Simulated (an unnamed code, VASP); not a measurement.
Two plane-wave programs on SnS

```
CELL_PARAMETERS angstrom
2.03166 -5.62282 0.00000
2.03166 5.62282 0.00000
0.00000 0.00000 4.09173
ATOMIC_POSITIONS crystal
Sn 0.12000 0.88000 0.75000
Sn 0.88000 0.12000 0.25000
S 0.34900 0.65100 0.75000
S 0.65100 0.34900 0.25000
```

Change from the starting cell: volume scaled by 0.94.

Alike in both runs: task single point; functional PBE; k mesh 7 × 7 × 7; occupations fermi-dirac, width 0.05 eV; no spin polarisation.

```csv
,VASP,unnamed code
version,VASP 6.6.1,unnamed code
potentials or method,"VASP PAW PBE potentials, release 64 (Sn_d, S)",unnamed-code PAW
plane-wave cutoff (eV),520,420
valence electrons in the cell,40,40
```

The unnamed code gave:

* gap on the k mesh at the Fermi level (eV): 0.62
* least direct gap on the mesh (eV): 0.86
* pressure (GPa): 2.3
* largest component of the traceless stress (GPa): 1.55
* rms of the force components (eV/Å): 0.090

Estimate VASP's values.

gap on the k mesh at the Fermi level (eV): 0.61; least direct gap on the mesh (eV): 0.86; pressure (GPa): 2.2; largest component of the traceless stress (GPa): 1.51; rms of the force components (eV/Å): 0.090.

Atom by atom the forces differ by 0.001 eV/Å (rms over components).

Caveats: spin-orbit coupling is left out, which moves the levels of the heavy elements; the cell was measured hot, at 905 K; an odd mesh through Γ misses points on the zone boundary, where band edges often lie (VASP); odd divisions of the mesh miss points on the zone boundary, where band edges often lie, so the gap on the mesh can be too wide (unnamed code).

Time and hardware:

|  | VASP | unnamed code |
| --- | --- | --- |
| wall time | not given | 7 s |
| run on | 1 core | 1 thread |
| processor | Intel Xeon Platinum 8375C (Ice Lake) | Intel Xeon at 2.3 GHz |
| launch command | `mpirun -np 1 vasp_std > vasp.out` | `dft run input.yaml --threads 1 --pin off --max-ram 3584MiB --backend cpu --events-out ev --progress --plain --runs-dir out` |

Each run was timed once on a host shared with other jobs, which can slow it. A run may also have computed things that aren't shown. The unnamed code was a development build.
